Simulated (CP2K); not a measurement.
# Si2Ni (Fm-3m) in CP2K: settings compared

Aim: see how the results for Si2Ni move with the level of theory and the settings. Levels: PBEsol, LDA. Tasks: band structure.

Program: CP2K 2026.2. These are calculated values, not measurements. Logs are shortened: lines on timing, memory, paths and dates and some standing lists are left out, and cuts for length are marked.

### 1 The structure

It takes space group Fm-3m (No. 225, cubic). Conventional cell: a = 5.406 Å, b = 5.406 Å, c = 5.406 Å, α = 90.00°, β = 90.00°, γ = 90.00°. Ni (site symmetry m-3m) has 8 Si at 2.34 Å as nearest neighbours. Si (site symmetry -43m) is surrounded by 4 Ni at 2.34 Å.

### 2 Band structure, PBEsol, collinear spin, ferromagnetic start

Input file si2ni_bands.inp:

```
&GLOBAL
  PROJECT si2ni_bands
  RUN_TYPE ENERGY_FORCE
  PRINT_LEVEL LOW
&END GLOBAL
&FORCE_EVAL
  METHOD QS
  STRESS_TENSOR ANALYTICAL
  &DFT
    BASIS_SET_FILE_NAME BASIS_MOLOPT_UCL
    BASIS_SET_FILE_NAME BASIS_MOLOPT_UZH
    POTENTIAL_FILE_NAME GTH_POTENTIALS
    UKS T
    MULTIPLICITY 3
    &MGRID
      CUTOFF 600
      REL_CUTOFF 60
      NGRIDS 5
    &END MGRID
    &QS
      METHOD GPW
      EPS_DEFAULT 1.0E-10
    &END QS
    &KPOINTS
      SCHEME MONKHORST-PACK 9 9 9
      GAMMA_CENTERED T
      SYMMETRY T
      SYMMETRY_BACKEND SPGLIB
    &END KPOINTS
    &SCF
      SCF_GUESS ATOMIC
      EPS_SCF 1.0E-6
      MAX_SCF 150
      ADDED_MOS 15 17
      CHOLESKY OFF
      EPS_EIGVAL 1.0E-7
      &DIAGONALIZATION ON
        ALGORITHM STANDARD
      &END DIAGONALIZATION
      &MIXING ON
        METHOD PULAY_MIXING
        ALPHA 0.4
        BETA 1.5
        NBUFFER 6
      &END MIXING
      &SMEAR ON
        METHOD FERMI_DIRAC
        ELECTRONIC_TEMPERATURE [K] 580.226
      &END SMEAR
    &END SCF
    &XC
      &XC_FUNCTIONAL
        &PBE
          PARAMETRIZATION PBESOL
        &END PBE
      &END XC_FUNCTIONAL
    &END XC
    &PRINT
      &KPOINTS ON
      &END KPOINTS
      &MULLIKEN ON
      &END MULLIKEN
      &MO ON
        ENERGIES T
        OCCUPATION_NUMBERS T
        &EACH
          QS_SCF 0
        &END EACH
        ADD_LAST NUMERIC
      &END MO
      &BAND_STRUCTURE
        FILE_NAME bands.bs
        ADDED_MOS 4
        &KPOINT_SET
          UNITS B_VECTOR
          NPOINTS 6
          SPECIAL_POINT GAMMA 0.00000000 0.00000000 0.00000000
          SPECIAL_POINT X 0.50000000 0.00000000 0.50000000
          SPECIAL_POINT W 0.50000000 0.25000000 0.75000000
          SPECIAL_POINT K 0.37500000 0.37500000 0.75000000
          SPECIAL_POINT GAMMA 0.00000000 0.00000000 0.00000000
          SPECIAL_POINT L 0.50000000 0.50000000 0.50000000
          SPECIAL_POINT U 0.62500000 0.25000000 0.62500000
          SPECIAL_POINT W 0.50000000 0.25000000 0.75000000
          SPECIAL_POINT L 0.50000000 0.50000000 0.50000000
          SPECIAL_POINT K 0.37500000 0.37500000 0.75000000
        &END KPOINT_SET
        &KPOINT_SET
          UNITS B_VECTOR
          NPOINTS 6
          SPECIAL_POINT U 0.62500000 0.25000000 0.62500000
          SPECIAL_POINT X 0.50000000 0.00000000 0.50000000
        &END KPOINT_SET
      &END BAND_STRUCTURE
    &END PRINT
  &END DFT
  &SUBSYS
    &CELL
      ABC 3.8226192591 3.8226192591 3.8226192590
      ALPHA_BETA_GAMMA 60.0000000005 60.0000000003 60.0000000008
      PERIODIC XYZ
    &END CELL
    &COORD
      Ni  0.0000000000 0.0000000000 0.0000000000
      Si  5.7339288886 3.3104853874 2.3408666664
      Si  1.9113096295 1.1034951291 0.7802888888
    &END COORD
    &KIND Ni
      BASIS_SET TZVP-MOLOPT-SR-GTH-q18
      POTENTIAL GTH-PBE-q18
      MAGNETIZATION 1.0
    &END KIND
    &KIND Si
      BASIS_SET TZVP-MOLOPT-PBE-GTH-q4
      POTENTIAL GTH-PBE-q4
      POTENTIAL_FILE_NAME POTENTIAL_UZH
    &END KIND
    &PRINT
      &ATOMIC_COORDINATES ON
      &END ATOMIC_COORDINATES
      &CELL ON
      &END CELL
    &END PRINT
  &END SUBSYS
  &PRINT
    &FORCES ON
    &END FORCES
    &STRESS_TENSOR ON
    &END STRESS_TENSOR
  &END PRINT
&END FORCE_EVAL
```

Potentials or basis: GTH_POTENTIALS Ni GTH-PBE-q18; POTENTIAL_UZH Si GTH-PBE-q4; TZVP-MOLOPT-SR-GTH, TZVP-MOLOPT-PBE-GTH basis.

Started as:

```console
$ OMP_NUM_THREADS=1 cp2k.psmp -i si2ni_bands.inp -o si2ni_bands.out
```

si2ni_bands.out:

```text

 CP2K| version string:                                       CP2K version 2026.2
 CP2K| Input file name                                           si2ni_bands.inp

 GLOBAL| Force Environment number                                              1
 GLOBAL| Basis set file name                                    BASIS_MOLOPT_UCL
 GLOBAL| Potential file name                                      GTH_POTENTIALS
 GLOBAL| MM Potential file name                                     MM_POTENTIAL
 GLOBAL| Coordinate file name                                      __STD_INPUT__
 GLOBAL| Method name                                                        CP2K
 GLOBAL| Project name                                                si2ni_bands
 GLOBAL| Run type                                                   ENERGY_FORCE
 GLOBAL| FFT library                                                       FFTW3
[... 6 lines left out ...]
 GLOBAL| Total number of message passing processes                             1
 GLOBAL| Number of threads for this process                                    1
 GLOBAL| CPU model name            Intel(R) Xeon(R) Platinum 8175M CPU @ 2.50GHz

 CELL| Volume [angstrom^3]:                                            39.497366
 CELL| Vector a [angstrom]:       3.823     0.000     0.000   |a| =     3.822619
 CELL| Vector b [angstrom]:       1.911     3.310     0.000   |b| =     3.822619
 CELL| Vector c [angstrom]:       1.911     1.103     3.121   |c| =     3.822619
 CELL| Angle (b,c), alpha [degree]:                                    60.000000
 CELL| Angle (a,c), beta  [degree]:                                    60.000000
 CELL| Angle (a,b), gamma [degree]:                                    60.000000
 CELL| Numerically orthorhombic:                                              NO
 CELL| Periodicity                                                           XYZ

 CELL_REF| Volume [angstrom^3]:                                        39.497366
 CELL_REF| Vector a [angstrom     3.823     0.000     0.000   |a| =     3.822619
 CELL_REF| Vector b [angstrom     1.911     3.310     0.000   |b| =     3.822619
 CELL_REF| Vector c [angstrom     1.911     1.103     3.121   |c| =     3.822619
 CELL_REF| Angle (b,c), alpha [degree]:                                60.000000
 CELL_REF| Angle (a,c), beta  [degree]:                                60.000000
 CELL_REF| Angle (a,b), gamma [degree]:                                60.000000
 CELL_REF| Numerically orthorhombic:                                          NO
 CELL_REF| Periodicity                                                       XYZ
[... 9 lines left out ...]
 TOTAL NUMBERS AND MAXIMUM NUMBERS

  Total number of            - Atomic kinds:                                   2
                             - Atoms:                                          3
                             - Shell sets:                                     3
                             - Shells:                                        25
                             - Primitive Cartesian functions:                 14
                             - Cartesian basis functions:                     77
                             - Spherical basis functions:                     69

  Maximum angular momentum of- Orbital basis functions:                        3
                             - Local part of the GTH pseudopotential:          2
                             - Non-local part of the GTH pseudopotential:      3

 MODULE QUICKSTEP: ATOMIC COORDINATES IN ANGSTROM

   Atom Kind Element         X             Y             Z       Z(eff)     Mass
      1    1 Ni   28      0.000000      0.000000      0.000000  18.0000  58.6934
      2    2 Si   14      5.733929      3.310485      2.340867   4.0000  28.0855
      3    2 Si   14      1.911310      1.103495      0.780289   4.0000  28.0855

 SCF PARAMETERS         Density guess:                                    ATOMIC
                        --------------------------------------------------------
                        max_scf:                                             150
                        max_scf_history:                                       0
                        max_diis:                                              4
[... 5 lines left out ...]
                        --------------------------------------------------------
                        level_shift [a.u.]:                             0.000000
                        added MOs                                        15   17
                        --------------------------------------------------------
                        Mixing method:                              PULAY_MIXING
                                                charge density mixing in g-space
                        --------------------------------------------------------
                        Smear method:                                FERMI_DIRAC
                        Electronic temperature [K]:                        580.2
[... 61 lines left out ...]
 Number of molecular orbitals:                                                29

 Spin 2

 Number of electrons:                                                         12
 Number of occupied orbitals:                                                 12
 Number of molecular orbitals:                                                29

 Number of orbital functions:                                                 69
 Number of independent orbital functions:                                     69

 SCF WAVEFUNCTION OPTIMIZATION

  Step     Update method      Time    Convergence         Total energy    Change
  ------------------------------------------------------------------------------
     1 NoMix/Diag. 0.40E+00   20.8     0.55757791      -177.7884406202 -1.78E+02
     2 Pulay/Diag. 0.40E+00   22.1     0.04451849      -175.5600282675  2.23E+00
     3 Pulay/Diag. 0.40E+00   30.6     0.04270316      -178.5368988836 -2.98E+00
     4 Pulay/Diag. 0.40E+00   25.5     0.03152935      -177.8623852538  6.75E-01
     5 Pulay/Diag. 0.40E+00   21.5     0.01133598      -177.0991134054  7.63E-01
     6 Pulay/Diag. 0.40E+00   21.6     0.01325888      -177.0568044895  4.23E-02
     7 Pulay/Diag. 0.40E+00   22.6     0.00369007      -176.9622086632  9.46E-02
     8 Pulay/Diag. 0.40E+00   24.2     0.00055495      -177.0033456179 -4.11E-02
     9 Pulay/Diag. 0.40E+00   22.5     0.00041719      -177.0074190213 -4.07E-03
    10 Pulay/Diag. 0.40E+00   22.4     0.00014279      -177.0056542865  1.76E-03
    11 Pulay/Diag. 0.40E+00   24.9     0.00003052      -177.0052811158  3.73E-04
    12 Pulay/Diag. 0.40E+00   26.7     0.00001045      -177.0052845216 -3.41E-06
    13 Pulay/Diag. 0.40E+00   22.2     0.00000033      -177.0052913240 -6.80E-06

  *** SCF run converged in    13 steps ***

  Electronic density on regular grids:        -25.9999999740        0.0000000260
  Core density on regular grids:               25.9999999981       -0.0000000019
  Total charge density on r-space grids:        0.0000000241
  Total charge density g-space grids:           0.0000000241

  Overlap energy of the core charge distribution:               0.00000000000047
  Self energy of the core charge distribution:               -281.65597379249596
  Core Hamiltonian energy:                                     77.25595531997259
  Hartree energy:                                              46.62029629129956
  Exchange-correlation energy:                                -19.22529174860329
  Electronic entropic energy:                                  -0.00027739423224
  Fermi energy:                                                 0.39906947164332

  Total energy:                                              -177.00529132400061
  Total energy (extrapolated to T->0):                       -177.00515262688450

 MO| ALPHA EIGENVALUES AND OCCUPATION NUMBERS FOR K POINT 1
 MO|
 MO|  Index      Eigenvalue [a.u.]        Eigenvalue [eV]             Occupation
 MO|      1              -3.536748             -96.239818               1.000000
 MO|      2              -1.944360             -52.908725               1.000000
 MO|      3              -1.944319             -52.907604               1.000000
 MO|      4              -1.944319             -52.907604               1.000000
 MO|      5              -0.011187              -0.304403               1.000000
 MO|      6               0.046704               1.270868               1.000000
[... 480 lines left out ...]
 MO|     28               1.183074              32.193083               0.000000
 MO|     29               1.215352              33.071401               0.000000
 MO| Sum:                                                              13.052040
 MO| E(Fermi):            0.399069 a.u.         10.859233 eV
 MO| Band gap:            0.004257 a.u.          0.115847 eV

 [... the levels of further k-points ...]

  Integrated spin density:                                         -0.0000003073
  Integrated absolute spin density:                                 0.0000012562

 !-----------------------------------------------------------------------------!
                     Mulliken Population Analysis

 #  Atom  Element  Kind  Atomic population (alpha,beta) Net charge  Spin moment
       1     Ni       1         9.610498     9.610495    -1.220993     0.000002
       2     Si       2         1.694743     1.694745     0.610512    -0.000001
       3     Si       2         1.694759     1.694760     0.610481    -0.000001
 # Total charge and spin       13.000000    13.000000     0.000000    -0.000000

 !-----------------------------------------------------------------------------!

 KPOINTS| Band Structure Calculation
 KPOINTS| Number of k-point sets                                               2
 KPOINTS| Number of added MOs/bands                                            4
 KPOINTS| Number of k-points in set    1                                      55
 KPOINTS| In units of b-vector [2pi/Bohr]
 KPOINTS| Special point     1       GAMMA     0.000000     0.000000     0.000000
 KPOINTS| Special point     2           X     0.500000     0.000000     0.500000
 KPOINTS| Special point     3           W     0.500000     0.250000     0.750000
 KPOINTS| Special point     4           K     0.375000     0.375000     0.750000
 KPOINTS| Special point     5       GAMMA     0.000000     0.000000     0.000000
 KPOINTS| Special point     6           L     0.500000     0.500000     0.500000
 KPOINTS| Special point     7           U     0.625000     0.250000     0.625000
 KPOINTS| Special point     8           W     0.500000     0.250000     0.750000
 KPOINTS| Special point     9           L     0.500000     0.500000     0.500000
 KPOINTS| Special point    10           K     0.375000     0.375000     0.750000
 KPOINTS| Number of k-points in set    2                                       7
 KPOINTS| In units of b-vector [2pi/Bohr]
 KPOINTS| Special point     1           U     0.625000     0.250000     0.625000
 KPOINTS| Special point     2           X     0.500000     0.000000     0.500000

 ENERGY| Total FORCE_EVAL ( QS ) energy [hartree]           -177.005292684480906

 FORCES| Atomic forces [hartree/bohr]
 FORCES|   Atom     x               y               z               |f|
 FORCES|      1  7.77148905E-10 -2.02195603E-08 -1.41932942E-08   2.47160713E-08
 FORCES|      2 -1.07259087E-07 -6.61849495E-08 -6.78223096E-08   1.43125207E-07
 FORCES|      3  1.06423953E-07  8.64484694E-08  8.19259369E-08   1.59722431E-07
 FORCES| Sum    -5.79844633E-11  4.39595225E-11 -8.96669353E-11
 FORCES| Total atomic force                                       1.15476391E-10

 STRESS| Analytical stress tensor [bar]
 STRESS|                        x                   y                   z
 STRESS|      x        4.06830001358E+03  -2.88226416161E+01  -2.03646343404E+01
 STRESS|      y       -2.88226416161E+01   4.10226011902E+03  -1.19417111212E+01
 STRESS|      z       -2.03646343404E+01  -1.19417111212E+01   4.11120003521E+03
 STRESS| 1/3 Trace                                             4.09392005594E+03
 STRESS| Determinant                                           6.86070311715E+10

 STRESS| Eigenvectors and eigenvalues of the analytical stress tensor [bar]
 STRESS|                        1                   2                   3
 STRESS| Eigenvalues   4.04358583330E+03   4.11865422068E+03   4.11952011383E+03
 STRESS|      x           0.819117348463     -0.560211674642     -0.123327405883
 STRESS|      y           0.469462750567      0.778242641629     -0.417064882938
 STRESS|      z           0.329623262645      0.283727457863      0.900470562749
```

It took 5.9 min on 1 thread of Intel Xeon Platinum 8175M at 2.50GHz (Skylake/Cascade Lake), shared host; peak memory 0.62 GiB.

What came out:

```yaml
Free_energy: -4816.5590 eV
Pressure: 0.4 GPa
Net_moment: 0.00 μB per cell
Absolute_moment: 0.00 μB per cell
Mulliken_charges: Ni -1.22; Si +0.61 e
```

Caveat: Mulliken charges move with the basis; the potentials were made for another functional, which shifts forces and pressure; the basis of atomic orbitals isn't converged, which shifts pressures, moduli and gaps.

[end of part 1 of 2]
